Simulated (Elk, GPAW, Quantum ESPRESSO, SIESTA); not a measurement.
**PbSe: 4 runs at one level of theory**

```xyz
2
Lattice="0.0000 3.0606 3.0606 3.0606 0.0000 3.0606 3.0606 3.0606 0.0000" Properties=species:S:1:pos:R:3 pbc="T T T"
Pb    0.0000    0.0000    0.0000
Se    3.0606    3.0606    3.0606
```

Alike in all runs: task single point; functional PBE; k mesh 8 × 8 × 8; occupations fermi-dirac, width 0.05 eV; no spin polarisation; no spin-orbit coupling. Pressure is positive in compression and, in plane waves, holds the error of the finite cutoff.

| program and potentials | plane-wave cutoff (eV) | notes | band gap (eV) | pressure (GPa) |
| --- | --- | --- | --- | --- |
| SIESTA, files PseudoDojo sr-pbe-0.4.1-standard, DZP (energy shift 0.003 Ry; two zetas on semicore shells) | - | atomic basis; 15 valence electrons an atom on average | 0.36 | 3.78 |
| Elk, all-electron APW+lo | - | - | ? | - |
| GPAW, GPAW PAW data sets (gpaw-data 1.2.1) | 600 | 10 valence electrons an atom on average | 0.24 | 2.21 |
| Quantum ESPRESSO, SSSP 1.3 efficiency PBE | 748 | 10 valence electrons an atom on average | 0.30 | 2.35 |

Estimate from the other rows what the run with Elk, all-electron APW+lo gave.

Band gap 0.29 eV. The other rows, which needn't bracket it: band gap 0.24 to 0.36; pressure 2.21 to 3.78.

Time and hardware: PBE single point in SIESTA, 44 s on one thread. The hosts were shared with other jobs. The version of Quantum ESPRESSO was 7.5.
